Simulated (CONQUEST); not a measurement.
**Au under changes of volume**

One of the cells (16.855 Å³/atom); the others are scaled copies at fixed shape and fractional positions:

```
Au
1.0
     2.87792    0.00000    0.00000
     0.00000    2.87792    0.00000
     0.00000    0.00000    4.07000
Au
2
Cartesian
  0.0000 0.0000 0.0000
  1.4390 1.4390 2.0350
```

```yaml
Program: CONQUEST 1.3
Functional: PBEsol
Potentials_or_basis: PseudoDojo NC PBEsol, DZP, grid of 32 × 32 × 40 points
k_mesh: 9 × 9 × 7
Occupations: fermi-dirac, width 0.05 eV
Spin: no spin polarisation
```

| volume (Å³/atom) | energy over the lowest point (meV/atom) | pressure (GPa) |
| --- | --- | --- |
| 15.843 | 55.33 | 16.4 |
| 16.181 | 26.08 | 11.2 |
| 16.518 | 8.74 | 5.9 |
| 16.855 | 0.00 | 2.6 |
| 17.529 | ? | ? |
| 17.866 | 15.61 | -6.8 |

What does the run at 17.529 Å³/atom give?

Energy over the lowest point 3.73 meV/atom; pressure -4.2 GPa.

Worked out: A Birch-Murnaghan fit of order 3 (a polynomial in V^(-2/3)) to the other rows has its minimum at 17.06 Å³/atom with B0 = V·E''(V) = 164 GPa (rough, since the energies scatter). It gives 4.94 meV/atom at 17.529 Å³/atom, against the run's 3.73, and -dE/dV = -3.9 GPa, against -4.2.

Energies are extrapolated to zero smearing.

Caveats: the basis of atomic orbitals isn't converged, which shifts pressures, moduli and gaps; the run breaks the cell's symmetry a little.

Time and hardware: 6 timed runs behind this (PBEsol equation of state) took 41 to 65 s of wall time each (median 54 s), on one thread of Intel Xeon Platinum 8488C (Sapphire Rapids). Launch command: `Conquest`. The hosts were shared with other jobs.
